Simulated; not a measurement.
Ce under compression and expansion

```cif
data_structure
_symmetry_space_group_name_H-M 'P 1'
_symmetry_Int_Tables_number 1
_cell_length_a 3.4650
_cell_length_b 3.4650
_cell_length_c 5.2210
_cell_angle_alpha 90.000
_cell_angle_beta 90.000
_cell_angle_gamma 125.924
_cell_volume 50.76
loop_
_atom_site_label
_atom_site_type_symbol
_atom_site_fract_x
_atom_site_fract_y
_atom_site_fract_z
_atom_site_occupancy
Ce1 Ce 0.90315 0.09685 0.75000 1
Ce2 Ce 0.09685 0.90315 0.25000 1
```

The runs use the primitive cell with vectors (1.575, -3.086, 0.000), (1.575, 3.086, 0.000), (0.000, 0.000, 5.221) Å, to which the k mesh refers.

The cell is the one relaxed in the Materials Project (mp-64), not relaxed further here; entries there can be hypothetical.

Semilocal functionals without a Hubbard term describe localised f shells poorly; where the shell is localised, the real material differs.

No spin–orbit coupling, which matters for the heavy atoms here.

Methods: DFT, r2SCAN, all-electron LAPW, scalar-relativistic; DFT, r2SCAN, PAW with the program's default frozen-core files, scalar-relativistic.

For LAPW: a Γ-centred 12×12×7 k mesh, Fermi–Dirac smearing of 0.05 eV, basis error target 0.5 meV/atom, no spin polarisation. PAW takes a cutoff of 500 eV at this cell (files made with PBE, cores remade for this functional). The runs share mesh, smearing and spin set-up. Plane-wave (PAW) pressures include the program's estimate of the Pulay term.

The cell above is scaled evenly, with fractional coordinates and shape held.

```json
{"V/V(cell)": "0.9600", "V (Å³/atom)": "24.365", "P, LAPW (GPa)": "2.07", "P, PAW (GPa)": "2.04", "free energy over the lowest listed, PAW (meV/atom)": "5.9"}
{"V/V(cell)": "0.9800", "V (Å³/atom)": "24.873", "P, LAPW (GPa)": "?", "P, PAW (GPa)": "?", "free energy over the lowest listed, PAW (meV/atom)": "?"}
{"V/V(cell)": "1.0000", "V (Å³/atom)": "25.381", "P, LAPW (GPa)": "-0.07", "P, PAW (GPa)": "-0.09", "free energy over the lowest listed, PAW (meV/atom)": "0.0"}
{"V/V(cell)": "1.0200", "V (Å³/atom)": "25.888", "P, LAPW (GPa)": "-0.98", "P, PAW (GPa)": "-0.99", "free energy over the lowest listed, PAW (meV/atom)": "1.7"}
{"V/V(cell)": "1.0400", "V (Å³/atom)": "26.396", "P, LAPW (GPa)": "-1.81", "P, PAW (GPa)": "-1.82", "free energy over the lowest listed, PAW (meV/atom)": "6.2"}
```

Fill in the row V/V(cell) = 0.9800.

P, LAPW (GPa) = 0.93, P, PAW (GPa) = 0.90, free energy over the lowest listed, PAW (meV/atom) = 1.2.

What do Birch–Murnaghan fits to the pressures give?

LAPW: V0 = 25.34 Å³/atom, B0 = 48 GPa, B0′ = 4.3; PAW: V0 = 25.33 Å³/atom, B0 = 48 GPa, B0′ = 4.4.

PAW's V0 lies -0.05 % from the all-electron value and its B0 -0.7 %. With shape and internal coordinates held, B0 is an upper bound to the relaxed modulus.

Time and hardware: 10 timed runs behind this (inputs of 2 atoms) needed 92 s to 5.1 min of wall time each (median 2.4 min), on one thread (processor not recorded). The program was a development build.
